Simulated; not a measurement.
**Zr₂AlSi (Amm2): electronic heat capacity and spin susceptibility from the density of states**

Level of theory: DFT r2SCAN, scalar-relativistic, plane waves, PAW.

Cutoff 500 eV; k points 12×12×12 on the computed 4-atom cell (Γ-centred); Gaussian smearing, width 0.10 eV; no spin polarisation.

Relaxed cell: Amm2, a = 3.848 Å, b = 3.833 Å, c = 10.188 Å, α = 90.00°, β = 90.00°, γ = 90.00°, 4 atoms in the primitive cell. Whether it is the stable form of this composition wasn't checked.

The density of states at the Fermi level is 1.889 states/eV in the cell of 4 atoms (1 formula unit; both spins, tetrahedra on a 18×18×18 mesh).

Task: What Sommerfeld coefficient and Pauli susceptibility does this give?

Result: Per formula unit N(E_F) = 1.889 states/eV. γ = (π²/3) k_B² N(E_F) N_A = 2.357 mJ/(mol K²) per state/eV, so γ = 4.5 mJ/(mol K²), a mole of formula units. χ_P = μ_B² N(E_F) N_A = 3.23×10⁻⁵ emu/mol per state/eV gives 6.1×10⁻⁵ emu/mol. This is the bare band result: a measured γ of the same phase is as a rule larger by a factor 1 + λ from phonons and spin fluctuations, the spin part of χ is larger by the Stoner factor, and a measured χ also holds orbital and core terms. N(E_F) at one energy is sensitive to the mesh where the density of states has sharp peaks.

Time and hardware: the r2SCAN single point behind this (4 atoms in its input) took 7 min on one thread (processor not recorded). Launch command: `dft run input.yaml --threads 1 --pin off --max-ram 2560MiB --backend cpu --events-out ev --progress --plain --runs-dir out`. The program was a development build.
